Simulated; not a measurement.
Crystal: GdAl2.

```
Gd Al
1.0
     0.00000    3.94219    3.94219
     3.94219    0.00000    3.94219
     3.94219    3.94219    0.00000
Gd Al
2 4
Direct
  0.25000 0.25000 0.25000
  0.00000 0.00000 0.00000
  0.62500 0.62500 0.12500
  0.62500 0.12500 0.62500
  0.12500 0.62500 0.62500
  0.62500 0.62500 0.62500
```

The cell comes from a database or a generator and needn't be the stable form of this composition.

```yaml
Program: an electronic-structure code
Task: single point
Functional: PBEsol
Potentials_or_basis: built-in PAW
Cutoff: "420 eV (not typed: the program's choice for these potentials)"
k_mesh: 6 × 6 × 6
Occupations: fermi-dirac, width 0.05 eV
Spin: collinear spin, ferromagnetic start
Starting_moments: "[7.0, 7.0, 0.0, 0.0, 0.0, 0.0] μB"
```

On this cell: pressure -1.6 GPa; largest force zero by symmetry; net moment 14.68 μB per cell; site moments Gd +7.15; Al -0.01 μB; band gap on the k mesh none (metal or under the smearing width).

The same run follows on a disturbed copy (atoms moved at random, drawn with an rms of 0.05 Å):

```
Gd Al
1.0
     0.00000    3.94219    3.94219
     3.94219    0.00000    3.94219
     3.94219    3.94219    0.00000
Gd Al
2 4
Direct
  0.25247 0.25954 0.24348
  0.99984 0.00364 0.99948
  0.63426 0.62435 0.12156
  0.62550 0.12551 0.62309
  0.11251 0.63149 0.62570
  0.62928 0.63291 0.61678
```

**Question.** What changes?

**Answer.** The energy (extrapolated to zero smearing) moves by +5.5 meV/atom; pressure -1.5 GPa; largest force 0.600 eV/Å; net moment 14.69 μB per cell; site moments Gd +7.14; Al -0.01 μB; band gap on the k mesh none (metal or under the smearing width).

Forces on the atoms (eV/Å):
```
Gd  -0.063  0.050 -0.145
Gd  -0.066 -0.044  0.076
Al   0.209 -0.115 -0.179
Al   0.214 -0.121  0.132
Al  -0.276  0.343  0.408
Al  -0.018 -0.114 -0.292
```

Caveats: spin-orbit coupling is left out, which moves the levels of the heavy elements; without U or exact exchange the f levels are misplaced, which can shift volumes; the PAW data sets come from PBE, with cores solved anew for the run's functional, which leaves a small shift of forces and pressure.

Run times: of two timed runs behind this (PBEsol single point; inputs of 6 atoms), the shorter needed 6.7 s of wall time and the longer 2.1 min, on 2 threads of Arm Neoverse V2. Launch command: `dft run input.yaml --threads 2 --pin off --max-ram 5632MiB --backend cpu --events-out ev --progress --plain --runs-dir out`. The hosts were shared, so the times are rough. The program was a development build.
